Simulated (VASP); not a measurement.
# Cr (P6_3/mmc) in VASP: notebook

Runs on Cr. Level: PBEsol. Tasks: single point.

Everything below comes from runs of VASP 6.6.1. Logs are shortened: lines on timing, memory, paths and dates and some standing lists are left out, and cuts for length are marked.

## (1) The crystal as given

Symmetry: P6_3/mmc, No. 194, hexagonal system. The conventional cell has a = 2.714 Å, b = 2.714 Å, c = 4.410 Å, α = 90.00°, β = 90.00°, γ = 120.00°. Cr (site symmetry -6m2) has 12 Cr at 2.71 Å as nearest neighbours.

This isn't the form of Cr at room conditions, which is bcc.

## (2) Single point, PBEsol, collinear spin, ferromagnetic start

Contents of INCAR:

```
SYSTEM = Cr
ADDGRID = .FALSE.
ALGO = Normal
EDIFF = 1E-6
ENCUT = 400
GGA = PS
ISIF = 2
ISMEAR = -5
ISPIN = 2
LASPH = .TRUE.
LCHARG = .FALSE.
LMAXMIX = 4
LORBIT = 11
LREAL = .FALSE.
LWAVE = .FALSE.
MAGMOM = 3 3
NELM = 100
PREC = Accurate
SIGMA = 0.1
```

Contents of KPOINTS:

```
k-points
0
G
  17 17 9
  0 0 0
```

Contents of POSCAR:

```
Cr
1.0
    2.7140000000      0.0000000000      0.0000000000
   -1.3570000000      2.3503929459      0.0000000000
    0.0000000000      0.0000000000      4.4100000000
Cr
2
Direct
    0.6666666667      0.3333333333      0.7500000000
    0.3333333333      0.6666666667      0.2500000000
```

Potentials or basis: VASP PAW PBE potentials, release 64 (Cr_pv).

The run is started by

```sh
> cat potpaw_PBE.64/Cr_pv/POTCAR > POTCAR
> mpirun -np 1 vasp_std > vasp.out
```

OUTCAR:

```text
SYSTEM = Cr
   EDIFF = 1E-6
   ENCUT = 400
   GGA = PS
   ISIF = 2
   ISMEAR = -5
   ISPIN = 2
   LASPH = .TRUE.
   LORBIT = 11
   LREAL = .FALSE.
   NELM = 100
   PREC = Accurate

 Found    165 irreducible k-points:

 Following reciprocal coordinates:
            Coordinates               Weight
  0.000000  0.000000  0.000000      1.000000
  0.058824  0.000000  0.000000      6.000000
  0.117647  0.000000  0.000000      6.000000
  0.176471  0.000000  0.000000      6.000000
  0.235294  0.000000  0.000000      6.000000
  0.294118 -0.000000  0.000000      6.000000
   k-points           NKPTS =    165   k-points in BZ     NKDIM =    165   number of bands    NBANDS=     19
   number of dos      NEDOS =    301   number of ions     NIONS =      2
   total plane-waves  NPLWV =   9720
   dimension x,y,z NGX =    18 NGY =   18 NGZ =   30
   dimension x,y,z NGXF=    36 NGYF=   36 NGZF=   60
   ions per type =               2
   NGX,Y,Z   is equivalent  to a cutoff of  11.03, 11.03, 11.31 a.u.
   NGXF,Y,Z  is equivalent  to a cutoff of  22.05, 22.05, 22.62 a.u.
 SYSTEM =  Cr
   PREC   = accura    normal or accurate (medium, high low for compatibility)
   ISTART =      0    job   : 0-new  1-cont  2-samecut
   ICHARG =      2    charge: 1-file 2-atom 10-const
   ISPIN  =      2    spin polarized calculation?
   LNONCOLLINEAR =      F non collinear calculations
   LSORBIT =      F    spin-orbit coupling
   LASPH  =      T    aspherical Exc in radial PAW
   ENCUT  =  400.0 eV  29.40 Ry    5.42 a.u.   4.43  4.43  7.19*2*pi/ulx,y,z
   NELM   =    100;   NELMIN=  2; NELMDL= -5     # of ELM steps
   EDIFF  = 0.1E-05   stopping-criterion for ELM
   LREAL  =      F    real-space projection
   EDIFFG = 0.1E-04   stopping-criterion for IOM
   NSW    =      0    number of steps for IOM
   IBRION =     -1    ionic relax: 0-MD 1-quasi-New 2-CG
   NFREE  =      0    steps in history (QN), initial steepest desc. (CG)
   ISIF   =      2    stress and relaxation
   ISYM   =      2    0-nonsym 1-usesym 2-fastsym
   POTIM  = 0.5000    time-step for ionic-motion
   TEBEG  =    0.0;   TEEND  =   0.0 temperature during run
   PSTRESS=    0.0 pullay stress
   NELECT =      24.0000    total number of electrons
   NUPDOWN=      -1.0000    fix difference up-down
   EMIN   =  10.00;   EMAX   =-10.00  energy-range for DOS
   EFERMI =   0.00;   METHOD = LEGACY
   ISMEAR =    -5;   SIGMA  =   0.10  broadening in eV -4-tet -1-fermi 0-gaus
   EFERMI_NEDOS =   21; number of points for ismear=-14 and -15
   IALGO  =     38    algorithm
   IMIX   =      4    mixing-type and parameters
     AMIX     =   0.40;   BMIX     =  1.00
     AMIX_MAG =   1.60;   BMIX_MAG =  1.00
  volume/ion in A,a.u.               =      14.07        94.92
  Fermi-wavevector in a.u.,A,eV,Ry     =   1.552681  2.934142 32.801180  2.410819
  Thomas-Fermi vector in A             =   2.657021
   LORBIT       =     11    0 simple, 1 ext, 2 COOP (PROOUT), +10 PAW based schemes
   GGA     = PS    functional components
   LHFCALC =     F    Hartree Fock is set to
   AEXX    =    0.0000 exact exchange contribution
   IVDW    =     0    specifies the selected vdW correction
   LEPSILON=     F    determine dielectric tensor
   LRPA    =     F    only Hartree local field effects (RPA)
 spin polarized calculation
 Fermi weights with tetrahedron method with Bloechl corrections
  energy-cutoff  :      400.00
  volume of cell :       28.13
 maximum number of plane-waves:       537
 NGX is ok and might be reduce to    18
   NGX =  9   NGY =  9   NGZ = 15

 number of electron      24.0000004 magnetization       1.9019955

 Free energy of the ion-electron system (eV)
  ---------------------------------------------------
  ext. energy  EPLUGINS =         0.00000000
  ---------------------------------------------------
  free energy    TOTEN  =       -18.89931762 eV

  energy without entropy =      -18.89931762  energy(sigma->0) =      -18.89931762

 E-fermi :   8.1426     XC(G=0): -12.6919

 val. band max:        8.2300670704   @ k =   0.0000   0.0000   0.1111
 cond. band min:       8.0932036422   @ k =   0.1765   0.0000   0.0000
 fundamental gap:     -0.1368634282
 Fermi energy:         8.1426257567

 spin component 1

 k-point     1 :       0.0000    0.0000    0.0000
  band No.  band energies     occupation
      1     -35.1884      1.00000
      2     -34.8459      1.00000
      3     -34.8459      1.00000
      4     -34.7788      1.00000
      5     -34.7788      1.00000
      6     -34.6983      1.00000
      7       0.9623      1.00000
      8       4.5457      1.00000
      9       7.4474      1.00000
     10       7.4474      1.00000
     11       7.5021      1.00000
     12       7.8152      1.00000
     13       7.8152      1.00000
     14       8.2626      0.25904
     15       8.2626      0.00000
     16       8.5206      0.00000
     17       9.5021      0.00000
     18       9.5021      0.00000
     19      14.9417      0.00000

 k-point     2 :       0.0588    0.0000    0.0000
  band No.  band energies     occupation
      1     -35.1828      1.00000
      2     -34.8577      1.00000
      3     -34.8497      1.00000
      4     -34.7914      1.00000
      5     -34.7807      1.00000
      6     -34.7004      1.00000
      7       1.0702      1.00000
      8       4.6245      1.00000
      9       7.2806      1.00000
     10       7.5110      1.00000
     11       7.6441      1.00000
     12       7.7777      1.00000
     13       7.8720      1.00000
     14       8.0456      0.99176
     15       8.2188     -0.00558
     16       8.2651      0.00000
     17       9.5220      0.00000
     18      10.0274      0.00000
     19      14.9421      0.00000

 k-point     3 :       0.1176    0.0000    0.0000
  band No.  band energies     occupation
      1     -35.1665      1.00000
      2     -34.8919      1.00000
      3     -34.8605      1.00000
      4     -34.8272      1.00000
      5     -34.7862      1.00000
      6     -34.7063      1.00000
      7       1.3876      1.00000
      8       4.8439      1.00000
      9       7.0490      1.00000
     10       7.4089      1.00000
     11       7.6479      1.00000
     12       7.6971      1.00000
     13       7.8514      1.00000
     14       8.0375      1.00000
     15       8.1015      0.51194
     16       8.1636      0.00000
     17       9.5710      0.00000
     18      10.9283      0.00000
     19      14.9431      0.00000

 k-point     4 :       0.1765    0.0000    0.0000
  band No.  band energies     occupation
      1     -35.1412      1.00000
      2     -34.9456      1.00000
      3     -34.8811      1.00000
      4     -34.8768      1.00000
      5     -34.7950      1.00000
      6     -34.7169      1.00000
      7       1.8944      1.00000
      8       5.1435      1.00000
      9       6.8016      1.00000
     10       6.8153      1.00000
     11       7.5044      1.00000
     12       7.9411      1.00000
     13       7.9903      1.00000
     14       8.0293      0.90284
     15       8.0932      0.27840
     16       8.2964      0.00000
     17       9.6289      0.00000
     18      11.9380      0.00000
     19      14.9450      0.00000

 k-point     5 :       0.2353    0.0000    0.0000
  band No.  band energies     occupation
      1     -35.1082      1.00000
      2     -35.0099      1.00000
      3     -34.9444      1.00000
      4     -34.8961      1.00000
      5     -34.8062      1.00000
      6     -34.7317      1.00000
      7       2.5521      1.00000
      8       5.3928      1.00000
      9       6.3078      1.00000
     10       6.6182      1.00000
     11       7.3983      1.00000
     12       7.7666      1.00000
     13       7.8729      1.00000
     14       8.3652     -0.05014
     15       8.4158     -0.00537
     16       8.6235      0.00000
     17       9.6810      0.00000
     18      13.0178      0.00000
     19      14.9485      0.00000

 k-point     6 :       0.2941   -0.0000    0.0000
  band No.  band energies     occupation
      1     -35.0770      1.00000
      2     -35.0708      1.00000
      3     -35.0087      1.00000
      4     -34.9152      1.00000
      5     -34.8176      1.00000
      6     -34.7506      1.00000
      7       3.2932      1.00000
      8       5.4347      1.00000
      9       5.8965      1.00000
     10       6.5716      1.00000
     11       7.4293      1.00000
     12       7.6013      1.00000
     13       7.7154      1.00000
     14       8.7810      0.00000
     15       8.8410      0.00000
     16       8.9846      0.00000
     17       9.7211      0.00000
     18      14.1473      0.00000
     19      14.9594      0.00000

 [... further k-points ...]

 spin component 2

 k-point     1 :       0.0000    0.0000    0.0000
  band No.  band energies     occupation
      1     -34.3769      1.00000
      2     -33.9465      1.00000
      3     -33.9465      1.00000
      4     -33.8781      1.00000
      5     -33.8781      1.00000
      6     -33.8761      1.00000
      7       1.3213      1.00000
      8       5.0669      1.00000
      9       8.1686      0.91540
     10       8.2476      0.00000
     11       8.2476      0.00000
     12       8.6337      0.00000
     13       8.6337      0.00000
     14       8.8377      0.00000
     15       9.1252      0.00000
     16       9.1252      0.00000
     17      10.3958      0.00000
     18      10.3958      0.00000
     19      15.9645      0.00000

 k-point     2 :       0.0588    0.0000    0.0000
  band No.  band energies     occupation
      1     -34.3712      1.00000
      2     -33.9586      1.00000
      3     -33.9504      1.00000
      4     -33.8911      1.00000
      5     -33.8801      1.00000
      6     -33.8782      1.00000
      7       1.4293      1.00000
      8       5.1466      1.00000
      9       8.0241      1.00499
     10       8.3128      0.06941
     11       8.3641      0.00000
     12       8.5279      0.00000
     13       8.5928      0.00000
     14       8.6918      0.00000
     15       9.0772      0.00000
     16       9.0790      0.00000
     17      10.4171      0.00000
     18      10.8035      0.00000
     19      15.9642      0.00000

 k-point     3 :       0.1176    0.0000    0.0000
  band No.  band energies     occupation
      1     -34.3545      1.00000
      2     -33.9935      1.00000
      3     -33.9614      1.00000
      4     -33.9277      1.00000
      5     -33.8857      1.00000
      6     -33.8842      1.00000
      7       1.7472      1.00000
      8       5.3697      1.00000
      9       7.7948      1.00000
     10       7.9623      1.01028
     11       8.4328      0.00000
     12       8.5035      0.00000
     13       8.5802      0.00000
     14       8.8613      0.00000
     15       8.9556      0.00000
     16       8.9761      0.00000
     17      10.4693      0.00000
     18      11.6242      0.00000
     19      15.9664      0.00000

 k-point     4 :       0.1765    0.0000    0.0000
  band No.  band energies     occupation
      1     -34.3286      1.00000
      2     -34.0486      1.00000
      3     -33.9829      1.00000
      4     -33.9781      1.00000
      5     -33.8950      1.00000
      6     -33.8947      1.00000
      7       2.2558      1.00000
      8       5.6794      1.00000
      9       7.4090      1.00000
     10       7.5337      1.00000
     11       8.2882     -0.01939
     12       8.7874      0.00000
     13       8.8046      0.00000
     14       8.8047      0.00000
     15       8.8317      0.00000
     16       9.1268      0.00000
     17      10.5306      0.00000
     18      12.5900      0.00000
     19      15.9796      0.00000

 k-point     5 :       0.2353    0.0000    0.0000
  band No.  band energies     occupation
      1     -34.2947      1.00000
      2     -34.1147      1.00000
      3     -34.0478      1.00000
      4     -33.9978      1.00000
      5     -33.9101      1.00000
      6     -33.9060      1.00000
      7       2.9190      1.00000
      8       5.9568      1.00000
      9       6.9275      1.00000
     10       7.3147      1.00000
     11       8.1630      0.21561
     12       8.6048      0.00000
     13       8.6633      0.00000
     14       9.1269      0.00000
     15       9.1905      0.00000
     16       9.4624      0.00000
     17      10.5856      0.00000
     18      13.6380      0.00000
     19      16.0124      0.00000

 k-point     6 :       0.2941   -0.0000    0.0000
  band No.  band energies     occupation
      1     -34.2565      1.00000
      2     -34.1835      1.00000
      3     -34.1136      1.00000
      4     -34.0173      1.00000
      5     -33.9293      1.00000
      6     -33.9176      1.00000
      7       3.6754      1.00000
      8       6.0461      1.00000
      9       6.5346      1.00000
     10       7.2129      1.00000
     11       8.1630      0.33335
     12       8.4323      0.00000
     13       8.4937      0.00000
     14       9.5542      0.00000
     15       9.6204      0.00000
     16       9.8335      0.00000
     17      10.6277      0.00000
     18      14.7396      0.00000
     19      16.0337      0.00000

 [... further k-points ...]

------------------------ aborting loop because EDIFF is reached ----------------------------------------

  FORCE on cell =-STRESS in cart. coord.  units (eV):
  Direction    XX          YY          ZZ          XY          YZ          ZX
  --------------------------------------------------------------------------------------
  -------------------------------------------------------------------------------------
  Total       -5.9956395     -5.9956395     -5.3443568      0.0000000      0.0000000      0.0000000
  in kB     -341.4736434   -341.4736434   -304.3807040      0.0000000      0.0000000      0.0000000
  external PRESSURE =    -329.1093302 kB  Pullay stress =       0.0000000 kB

 VOLUME and BASIS-vectors are now :
 -----------------------------------------------------------------------------
  energy-cutoff  :      400.00
  volume of cell :       28.13
      direct lattice vectors                 reciprocal lattice vectors
     2.714000000  0.000000000  0.000000000     0.368459838  0.212730387  0.000000000
    -1.357000000  2.350392946  0.000000000     0.000000000  0.425460773  0.000000000
     0.000000000  0.000000000  4.410000000     0.000000000  0.000000000  0.226757370

 POSITION                                       TOTAL-FORCE (eV/Angst)
 -----------------------------------------------------------------------------------
      1.35700      0.78346      3.30750         0.000000     -0.000000      0.000000
     -0.00000      1.56693      1.10250        -0.000000      0.000000      0.000000
 -----------------------------------------------------------------------------------
    total drift:                               -0.000000      0.000000     -0.000000

  FREE ENERGIE OF THE ION-ELECTRON SYSTEM (eV)
  ---------------------------------------------------
  free  energy   TOTEN  =       -18.8993176197 eV

  energy  without entropy=      -18.8993176197  energy(sigma->0) =      -18.89931762

 total charge

# of ion       s       p       d       tot
------------------------------------------
    1        0.376   6.283   4.054  10.712
    2        0.376   6.283   4.054  10.712
--------------------------------------------------
tot          0.751  12.565   8.108  21.424

 magnetization (x)

# of ion       s       p       d       tot
------------------------------------------
    1        0.001   0.026   0.852   0.878
    2        0.001   0.026   0.852   0.878
--------------------------------------------------
tot          0.002   0.051   1.704   1.757
```

It took 77 s on 1 thread of Intel Xeon Platinum 8488C (Sapphire Rapids), shared host; peak memory 0.21 GiB.

These settings aren't checked as converged: the numbers below hold their error.

Results:

```
Free energy                                           : -18.8993 eV
Pressure                                              : -32.9 GPa
Band gap on the k mesh                                : none (metal or under the smearing width)
Net moment                                            : 1.90 μB per cell
Site moments                                          : Cr +0.88 μB
Valence electrons inside the program's atomic spheres : Cr 10.71
```

Caveat: the pressure on the cell as given is tens of GPa; the PAW data sets were made with another functional, which shifts forces and pressure a little; tetrahedron occupations give inexact forces and stress in metals.

## (3) Single point, PBEsol, collinear spin, ferromagnetic start

Edit INCAR of step 2 so:

```diff
@@ -7,3 +7,3 @@
 ISIF = 2
-ISMEAR = -5
+ISMEAR = 0
 ISPIN = 2
```

KPOINTS is that of step 2.

POSCAR is that of step 2.

Potentials or basis: VASP PAW PBE potentials, release 64 (Cr_pv).

The run is started by

```sh
> cat potpaw_PBE.64/Cr_pv/POTCAR > POTCAR
> mpirun -np 1 vasp_std > vasp.out
```

Wall time 94 s (1 thread of Intel Xeon Platinum 8488C (Sapphire Rapids), shared host); peak memory 0.2 GiB.

These settings aren't checked as converged: the numbers below hold their error.

What came out:

* Free energy: -18.9097 eV
* Pressure: -33.1 GPa
* Band gap on the k mesh: none (metal or under the smearing width)
* Net moment: 1.78 μB per cell
* Site moments: Cr +0.82 μB
* Valence electrons inside the program's atomic spheres: Cr 10.71

Caveat: the pressure on the cell as given is tens of GPa; the PAW data sets were made with another functional, which shifts forces and pressure a little.

## (4) Single point, PBEsol, collinear spin, ferromagnetic start

Edit INCAR of step 3 so:

```diff
@@ -7,3 +7,3 @@
 ISIF = 2
-ISMEAR = 0
+ISMEAR = -1
 ISPIN = 2
```

KPOINTS is that of step 3.

POSCAR is that of step 3.

The run is started by

```sh
> cat potpaw_PBE.64/Cr_pv/POTCAR > POTCAR
> mpirun -np 1 vasp_std > vasp.out
```

Run time: 89 s. Hardware: 1 thread of Intel Xeon Platinum 8488C (Sapphire Rapids), shared host; peak memory 0.2 GiB.

These settings aren't checked as converged: the numbers below hold their error.

Results:

* Free energy: -18.9710 eV
* Pressure: -33.5 GPa
* Band gap on the k mesh: none (metal or under the smearing width)
* Net moment: 1.40 μB per cell
* Site moments: Cr +0.65 μB
* Valence electrons inside the program's atomic spheres: Cr 10.71

Caveat: the pressure on the cell as given is tens of GPa; the PAW data sets were made with another functional, which shifts forces and pressure a little.
